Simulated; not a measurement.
# SrGd2Al2O7 with scf.occupations, scf.max_iter changed

All numbers are calculated (PBE+U (Gd 3 eV), collinear spin, no spin-orbit coupling; PAW set soft_2, 420 eV, k-mesh 4×4×4), not measured. These are the settings of the reference run.

Cell:

```
cell
1.0
     3.7424   -3.7424    0.0000
    -3.7424   -3.7424    0.0000
    -1.8712    1.8712   -9.9337
Al Gd O Sr
4 4 14 2
Direct
  0.9050 0.0000 0.8099
  0.4050 0.5000 0.8099
  0.0950 0.0000 0.1901
  0.5950 0.5000 0.1901
  0.8183 0.5000 0.6366
  0.3183 0.0000 0.6366
  0.1817 0.5000 0.3634
  0.6817 0.0000 0.3634
  0.3544 0.2500 0.2089
  0.8544 0.7500 0.2089
  0.8544 0.2500 0.2089
  0.3544 0.7500 0.2089
  0.1456 0.2500 0.7911
  0.6456 0.7500 0.7911
  0.6456 0.2500 0.7911
  0.1456 0.7500 0.7911
  0.7039 0.5000 0.4078
  0.2039 0.0000 0.4078
  0.2961 0.5000 0.5922
  0.7961 0.0000 0.5922
  0.0000 0.0000 0.0000
  0.5000 0.5000 0.0000
  0.5000 0.0000 0.0000
  0.0000 0.5000 0.0000
```

The reference run of this cell is solved again as a single point with these keys changed:

| key | reference run | changed run |
| --- | --- | --- |
| scf.occupations | {method: gaussian, width: 0.02} | not typed |
| scf.max_iter | not typed | 60 |

Q: How does the changed run end?

A: It is refused before the calculation starts. Message: Error: YAML parse error: `scf.occupations.method` is required: fixed only where the cell keeps a band gap throughout the run, explicit beside scf.occupations.values (under evaluate: without them), else a smearing such as fermi_dirac (scf.occupations.width is optional; its entry in the input reference gives the default)
